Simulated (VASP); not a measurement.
# MgSe (F-43m) in VASP: reference runs

How does MgSe come out in PBE? The cell is run as given and disturbed.

Program: VASP 6.6.1. These are calculated values, not measurements. Logs are shortened: lines on timing, memory, paths and dates and some standing lists are left out, and cuts for length are marked.

**1. The crystal as given**

The structure is cubic, space group F-43m (No. 216). Conventional cell: a = 5.938 Å, b = 5.938 Å, c = 5.938 Å, α = 90.00°, β = 90.00°, γ = 90.00°. Se (site symmetry -43m) is surrounded by 4 Mg at 2.57 Å. Around Mg (site symmetry -43m) lie 4 Se at 2.57 Å.

The cell comes from a database or a generator and needn't be the stable form of this composition.

**2. Single point, PBE**

INCAR

```
PREC = Accurate
ENCUT = 520
EDIFF = 1E-7
ISMEAR = -1
SIGMA = 0.05
LREAL = F
LASPH = T
NELM = 80
ALGO = Normal
ISIF = 2
LWAVE = F
LCHARG = F
GGA = PE
NBANDS = 11
```

KPOINTS

```
regular mesh
0
Gamma
  8 8 8
```

POSCAR

```
MgSe
1.0
    0.0000000000      2.9689276942      2.9689276942
    2.9689276942      0.0000000000      2.9689276942
    2.9689276942      2.9689276942      0.0000000000
Se Mg
1 1
Direct
    0.7500000000      0.7500000000      0.7500000000
    0.0000000000      0.0000000000      0.0000000000
```

Potentials or basis: VASP PAW PBE potentials, release 64 (Se, Mg).

Started as:

```sh
$ cat potpaw_PBE.64/Se/POTCAR potpaw_PBE.64/Mg/POTCAR > POTCAR
$ mpirun -np 1 vasp_std > vasp.out
```

OUTCAR:

```text
PREC = Accurate
   ENCUT = 520
   EDIFF = 1E-7
   ISMEAR = -1
   LREAL = F
   LASPH = T
   NELM = 80
   ISIF = 2
   GGA = PE

 ion  position               nearest neighbor table
   1  0.750  0.750  0.750-   2 2.57   2 2.57   2 2.57   2 2.57
   2  0.000  0.000  0.000-   1 2.57   1 2.57   1 2.57   1 2.57

  LATTYP: Found a face centered cubic cell.
 ALAT       =     5.9378553884

  Lattice vectors:

 A1 = (   0.0000000000,   2.9689276942,   2.9689276942)
 A2 = (   2.9689276942,   0.0000000000,   2.9689276942)
 A3 = (   2.9689276942,   2.9689276942,   0.0000000000)

Analysis of symmetry for initial positions (statically):
=====================================================================
 Subroutine PRICEL returns:
 Original cell was already a primitive cell.

 Routine SETGRP: Setting up the symmetry group for a
 face centered cubic supercell.

 Subroutine GETGRP returns: Found 24 space group operations
 (whereof 24 operations were pure point group operations)
 out of a pool of 48 trial point group operations.

The static configuration has the point symmetry T_d .

Analysis of symmetry for dynamics (positions and initial velocities):
=====================================================================
 Subroutine PRICEL returns:
 Original cell was already a primitive cell.

 Routine SETGRP: Setting up the symmetry group for a
 face centered cubic supercell.

 Subroutine GETGRP returns: Found 24 space group operations
 (whereof 24 operations were pure point group operations)
 out of a pool of 48 trial point group operations.

The dynamic configuration has the point symmetry T_d .

 Subroutine INISYM returns: Found 24 space group operations
 (whereof 24 operations are pure point group operations),
 and found     1 'primitive' translations

----------------------------------------------------------------------------------------

                                     Primitive cell

  volume of cell :      52.3394

  direct lattice vectors                    reciprocal lattice vectors
     0.000000000  2.968927694  2.968927694    -0.168410972  0.168410972  0.168410972
     2.968927694  0.000000000  2.968927694     0.168410972 -0.168410972  0.168410972
     2.968927694  2.968927694  0.000000000     0.168410972  0.168410972 -0.168410972

  length of vectors
     4.198697811  4.198697811  4.198697811     0.291696361  0.291696361  0.291696361

  position of ions in fractional coordinates (direct lattice)
     0.750000000  0.750000000  0.750000000
     0.000000000  0.000000000  0.000000000

  ion indices of the primitive-cell ions
[... 88 lines left out ...]
   TEBEG  =    0.0;   TEEND  =   0.0 temperature during run
   PSTRESS=    0.0 pullay stress
   NELECT =       8.0000    total number of electrons
   NUPDOWN=      -1.0000    fix difference up-down
   EMIN   =  10.00;   EMAX   =-10.00  energy-range for DOS
   EFERMI =   0.00;   METHOD = LEGACY
   ISMEAR =    -1;   SIGMA  =   0.05  broadening in eV -4-tet -1-fermi 0-gaus
   EFERMI_NEDOS =   21; number of points for ismear=-14 and -15
   IALGO  =     38    algorithm
   IMIX   =      4    mixing-type and parameters
     AMIX     =   0.40;   BMIX     =  1.00
     AMIX_MAG =   1.60;   BMIX_MAG =  1.00
  volume/ion in A,a.u.               =      26.17       176.60
  Fermi-wavevector in a.u.,A,eV,Ry     =   0.875310  1.654096 10.424342  0.766168
  Thomas-Fermi vector in A             =   1.994963
   LORBIT       =      0    0 simple, 1 ext, 2 COOP (PROOUT), +10 PAW based schemes
   GGA     = PE    functional components
   LHFCALC =     F    Hartree Fock is set to
   AEXX    =    0.0000 exact exchange contribution
   IVDW    =     0    specifies the selected vdW correction
   LEPSILON=     F    determine dielectric tensor
   LRPA    =     F    only Hartree local field effects (RPA)
 non-spin polarized calculation
  energy-cutoff  :      520.00
  volume of cell :       52.34
 maximum number of plane-waves:      1424
   NGX = 15   NGY = 15   NGZ = 15

 number of electron       7.9999999 magnetization

 Free energy of the ion-electron system (eV)
  ---------------------------------------------------
  ext. energy  EPLUGINS =         0.00000000
  ---------------------------------------------------
  free energy    TOTEN  =        -7.51394920 eV

  energy without entropy =       -7.51394920  energy(sigma->0) =       -7.51394920

 E-fermi :   1.7056     XC(G=0):  -8.1997

 val. band max:        0.6957488170   @ k =   0.0000   0.0000   0.0000
 cond. band min:       3.3554228388   @ k =   0.0000   0.0000   0.0000
 fundamental gap:      2.6596740217
 Fermi energy:         1.7055830188

 k-point     1 :       0.0000    0.0000    0.0000
  band No.  band energies     occupation
      1     -10.9200      2.00000
      2       0.6957      2.00000
      3       0.6957      2.00000
      4       0.6957      2.00000
      5       3.3554      0.00000
      6       7.8215      0.00000
      7       7.8215      0.00000
      8       7.8215      0.00000
      9      10.9941      0.00000
     10      10.9941      0.00000
     11      12.3935      0.00000
[... 379 lines left out ...]
 k-point    29 :      -0.2500    0.5000    0.2500
  band No.  band energies     occupation
      1     -10.1675      2.00000
      2      -1.7898      2.00000
      3      -1.1898      2.00000
      4      -0.7068      2.00000
      5       5.9032      0.00000
      6       7.8499      0.00000
      7       8.2501      0.00000
      8       8.4120      0.00000
      9      12.2394      0.00000
     10      13.5609      0.00000
     11      14.2148      0.00000

------------------------ aborting loop because EDIFF is reached ----------------------------------------

  FORCE on cell =-STRESS in cart. coord.  units (eV):
  Direction    XX          YY          ZZ          XY          YZ          ZX
  --------------------------------------------------------------------------------------
  -------------------------------------------------------------------------------------
  Total        0.4350403      0.4350403      0.4350403      0.0000000      0.0000000      0.0000000
  in kB       13.3171478     13.3171478     13.3171478      0.0000000      0.0000000      0.0000000
  external PRESSURE =      13.3171478 kB  Pullay stress =       0.0000000 kB

 VOLUME and BASIS-vectors are now :
 -----------------------------------------------------------------------------
  energy-cutoff  :      520.00
  volume of cell :       52.34
      direct lattice vectors                 reciprocal lattice vectors
     0.000000000  2.968927694  2.968927694    -0.168410972  0.168410972  0.168410972
     2.968927694  0.000000000  2.968927694     0.168410972 -0.168410972  0.168410972
     2.968927694  2.968927694  0.000000000     0.168410972  0.168410972 -0.168410972

 POSITION                                       TOTAL-FORCE (eV/Angst)
 -----------------------------------------------------------------------------------
      4.45339      4.45339      4.45339        -0.000000      0.000000      0.000000
      0.00000      0.00000      0.00000         0.000000     -0.000000     -0.000000
 -----------------------------------------------------------------------------------
    total drift:                                0.000000      0.000000      0.000000

  FREE ENERGIE OF THE ION-ELECTRON SYSTEM (eV)
  ---------------------------------------------------
  free  energy   TOTEN  =        -7.5139491956 eV

  energy  without entropy=       -7.5139491955  energy(sigma->0) =       -7.51394920
```

OSZICAR:

```text
N       E                     dE             d eps       ncg     rms          rms(c)
DAV:   1     0.258984764086E+02    0.25898E+02   -0.32073E+03   638   0.562E+02
DAV:   2    -0.594967659510E+01   -0.31848E+02   -0.30321E+02   789   0.948E+01
DAV:   3    -0.785230122423E+01   -0.19026E+01   -0.19002E+01   798   0.255E+01
DAV:   4    -0.786507346369E+01   -0.12772E-01   -0.12772E-01   739   0.252E+00
DAV:   5    -0.786518724562E+01   -0.11378E-03   -0.11378E-03   795   0.231E-01    0.300E+00
DAV:   6    -0.754315675037E+01    0.32203E+00   -0.67564E-01   686   0.291E+00    0.182E+00
DAV:   7    -0.750862150105E+01    0.34535E-01   -0.25584E-01   737   0.193E+00    0.102E+00
DAV:   8    -0.751407008175E+01   -0.54486E-02   -0.14260E-02   701   0.624E-01    0.369E-01
DAV:   9    -0.751382565553E+01    0.24443E-03   -0.51380E-04   746   0.109E-01    0.194E-01
DAV:  10    -0.751393760798E+01   -0.11195E-03   -0.52685E-04   695   0.965E-02    0.277E-02
DAV:  11    -0.751394749177E+01   -0.98838E-05   -0.61620E-05   743   0.308E-02    0.279E-02
DAV:  12    -0.751394915135E+01   -0.16596E-05   -0.74536E-06   770   0.117E-02    0.259E-03
DAV:  13    -0.751394919561E+01   -0.44261E-07   -0.11827E-07   751   0.184E-03
   1 F= -.75139492E+01 E0= -.75139492E+01  d E =-.911331E-10
```

stdout:

```text
POSCAR found type information on POSCAR SeMg
 POSCAR found :  2 types and       2 ions
 scaLAPACK will be used
 LDA part: xc-table for (Slater+PW92), standard interpolation
 POSCAR, INCAR and KPOINTS ok, starting setup
 FFT: planning ... GRIDC
 FFT: planning ... GRID_SOFT
 FFT: planning ... GRID
 WAVECAR not read
 entering main loop
```

It took 11 s on 1 thread of Intel Xeon Platinum 8488C (Sapphire Rapids), shared host; peak memory 0.17 GiB.

Results:

```
Free energy            : -7.5139 eV
Pressure               : 1.3 GPa
Band gap on the k mesh : 2.66 eV, direct
```

Levels at points of the mesh, in eV from the valence-band top:
```csv
k point,band 1,band 2,band 3,band 4,band 5,band 6,band 7,band 8
"(0.00, 0.00, 0.00)",-11.62,0.00,0.00,0.00,2.66,7.13,7.13,7.13
"(0.50, 0.00, 0.00)",-11.05,-3.22,-0.37,-0.37,4.24,6.94,6.94,8.20
"(0.50, 0.50, 0.00)",-10.87,-2.95,-1.11,-1.11,3.43,4.90,10.75,11.30
```

**3. Single point, PBE (atoms moved at random, drawn with an rms of 0.05 Å)**

INCAR

```
PREC = Accurate ; ENCUT = 520
EDIFF = 1E-7 ; ISMEAR = -1
SIGMA = 0.05 ; LREAL = False
LASPH = True ; NELM = 80
ALGO = Normal ; ISIF = 2
LWAVE = False ; LCHARG = True
GGA = PE ; LELF = True
LVHAR = True ; NBANDS = 11
```

KPOINTS is that of step 2.

POSCAR

```
MgSe
1.0
    0.0000000000      2.9689276942      2.9689276942
    2.9689276942      0.0000000000      2.9689276942
    2.9689276942      2.9689276942      0.0000000000
Se Mg
1 1
Direct
    0.7443620000      0.7513440000      0.7508200000
   -0.0042110000      0.0054250000      0.0075020000
```

Potentials or basis: VASP PAW PBE potentials, release 64 (Se, Mg).

Started as:

```sh
$ cat potpaw_PBE.64/Se/POTCAR potpaw_PBE.64/Mg/POTCAR > POTCAR
$ mpirun -np 1 vasp_std > vasp.out
```

OUTCAR:

```text
PREC = Accurate
   ENCUT = 520
   EDIFF = 1E-7
   ISMEAR = -1
   LREAL = False
   LASPH = True
   NELM = 80
   ISIF = 2
   GGA = PE

 ion  position               nearest neighbor table
   1  0.744  0.751  0.751-   2 2.55   2 2.56   2 2.57   2 2.61
   2  0.996  0.005  0.008-   1 2.55   1 2.56   1 2.57   1 2.61

  LATTYP: Found a face centered cubic cell.
 ALAT       =     5.9378553884

  Lattice vectors:

 A1 = (   0.0000000000,   2.9689276942,   2.9689276942)
[... 771 lines left out ...]

------------------------ aborting loop because EDIFF is reached ----------------------------------------

  FORCE on cell =-STRESS in cart. coord.  units (eV):
  Direction    XX          YY          ZZ          XY          YZ          ZX
  --------------------------------------------------------------------------------------
  -------------------------------------------------------------------------------------
  Total        0.4422434      0.4461773      0.4489557     -0.0866979     -0.1850877     -0.1362819
  in kB       13.5376433     13.6580660     13.7431149     -2.6539352     -5.6657754     -4.1717649
  external PRESSURE =      13.6462747 kB  Pullay stress =       0.0000000 kB

 VOLUME and BASIS-vectors are now :
 -----------------------------------------------------------------------------
  energy-cutoff  :      520.00
  volume of cell :       52.34
      direct lattice vectors                 reciprocal lattice vectors
     0.000000000  2.968927694  2.968927694    -0.168410972  0.168410972  0.168410972
     2.968927694  0.000000000  2.968927694     0.168410972 -0.168410972  0.168410972
     2.968927694  2.968927694  0.000000000     0.168410972  0.168410972 -0.168410972

 POSITION                                       TOTAL-FORCE (eV/Angst)
 -----------------------------------------------------------------------------------
      4.45982      4.43909      4.44064         0.157031      0.114630      0.070961
      0.03838      2.97870      2.97253        -0.157031     -0.114630     -0.070961
 -----------------------------------------------------------------------------------
    total drift:                                0.000024     -0.000070     -0.000059

  FREE ENERGIE OF THE ION-ELECTRON SYSTEM (eV)
  ---------------------------------------------------
  free  energy   TOTEN  =        -7.5093810500 eV

  energy  without entropy=       -7.5093810500  energy(sigma->0) =       -7.50938105
```

OSZICAR:

```text
N       E                     dE             d eps       ncg     rms          rms(c)
DAV:   1     0.254091213807E+02    0.25409E+02   -0.32677E+03  5768   0.566E+02
DAV:   2    -0.595263197099E+01   -0.31362E+02   -0.29930E+02  6895   0.940E+01
DAV:   3    -0.784830728555E+01   -0.18957E+01   -0.18930E+01  6949   0.255E+01
DAV:   4    -0.786121603397E+01   -0.12909E-01   -0.12908E-01  6701   0.253E+00
DAV:   5    -0.786132776411E+01   -0.11173E-03   -0.11173E-03  6973   0.232E-01    0.300E+00
DAV:   6    -0.753869808196E+01    0.32263E+00   -0.67526E-01  6146   0.291E+00    0.182E+00
DAV:   7    -0.750405894890E+01    0.34639E-01   -0.25636E-01  6623   0.194E+00    0.102E+00
DAV:   8    -0.750950710967E+01   -0.54482E-02   -0.14351E-02  6473   0.625E-01    0.370E-01
DAV:   9    -0.750925797051E+01    0.24914E-03   -0.52448E-04  6602   0.110E-01    0.194E-01
DAV:  10    -0.750936908167E+01   -0.11111E-03   -0.52757E-04  6245   0.966E-02    0.273E-02
DAV:  11    -0.750937929632E+01   -0.10215E-04   -0.61524E-05  6650   0.309E-02    0.276E-02
DAV:  12    -0.750938098870E+01   -0.16924E-05   -0.71187E-06  6833   0.115E-02    0.216E-03
DAV:  13    -0.750938104998E+01   -0.61282E-07   -0.12530E-07  6679   0.189E-03
   1 F= -.75093810E+01 E0= -.75093810E+01  d E =-.178657E-10
```

Wall time 69 s (1 thread of Intel Xeon Platinum 8488C (Sapphire Rapids), shared host); peak memory 0.3 GiB.

Results:

```yaml
Free_energy: -7.5094 eV
Pressure: 1.4 GPa
Largest_force: 0.207 eV/Å
Band_gap_on_the_k_mesh: 2.60 eV, direct
```

Forces in eV/Å, atoms in the order of the input:
```
Se   0.157  0.115  0.071
Mg  -0.157 -0.115 -0.071
```

Stress tensor (GPa, compression positive):
```
 1.35 -0.27 -0.42
-0.27  1.37 -0.57
-0.42 -0.57  1.37
```
